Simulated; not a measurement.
**Hf$_{2}$N under pressure: fit and missing row**

Hf$_{2}$N, P4_2/mnm, a = 5.352 Å, c = 3.262 Å. The structure is a Materials Project entry; whether it is the stable form wasn't checked. The program: PBE, PAW, 420 eV, Γ-centred 8×8×12 mesh on 6 atoms, Gaussian smearing 0.10 eV; no spin polarisation. Cell and atoms are relaxed at each pressure, and no other structure is tried, so the rows at high pressure may lie past a change of phase.

| V (Å³/atom) | P (GPa) |
| --- | --- |
| ? | 40.02 |
| 14.269 | 20.02 |
| 14.855 | 9.95 |
| 15.192 | 5.00 |
| 15.414 | 2.02 |
| 15.571 | 0.04 |
| 15.745 | -2.02 |

Task: Take V0 = 15.571 Å³/atom, count pressures from its P0 = 0.04 GPa, fit the third-order Birch–Murnaghan form to the other rows, and predict the missing volume.

Result: With the Eulerian strain f = ½[(V0/V)^(2/3) − 1] and y = (P − P0)/[3f(1 + 2f)^(5/2)], the form is the line y = B0 + 1.5 B0 (B0′ − 4) f. Rows (f, y): 0.02997, 192.1; 0.01594, 191.6; 0.00828, 191.6; 0.00339, 191.4; -0.00369, 189.6. Means f = 0.01078, y = 191.26; Σ(Δf)² = 0.0006651, ΣΔfΔy = 0.04001; the slope is their ratio. y = 190.6 + 60.15 f GPa, so B0 = 190.6 GPa and B0′ = 4 + 2 × (60.15)/(3 × 190.6) = 4.21. P = 40.02 GPa is met at f = 0.05336 (y = 193.81), so V = V0 (1 + 2f)^(−3/2) = 13.374 Å³/atom. The run gave 13.363 Å³/atom, so the fit is 0.011 Å³/atom too high, 0.46 % of the span of the series, against an rms of 0.0009 Å³/atom on the fitted rows. The row lies outside the fitted range. A fourth-order term fitted to the same rows gives P = 39.29 GPa at this row's volume (the line 40.30, the run 40.02), no gain.

Spin–orbit coupling is left out, which can shift energies with elements as heavy as these.

Timing: 7 of the runs behind this (inputs of 6 atoms) took 2.6 to 5.3 min of wall time each (median 3.8 min), on one thread of Arm Neoverse V1 or Intel Xeon at 2.7 GHz. For example: PBE cell relaxation, 5.3 min. Launch command: `dft run input.yaml --threads 1 --pin off --max-ram 2560MiB --backend cpu --events-out ev --progress --plain --runs-dir out`. The hosts were shared, so the times are rough. The program was a development build.
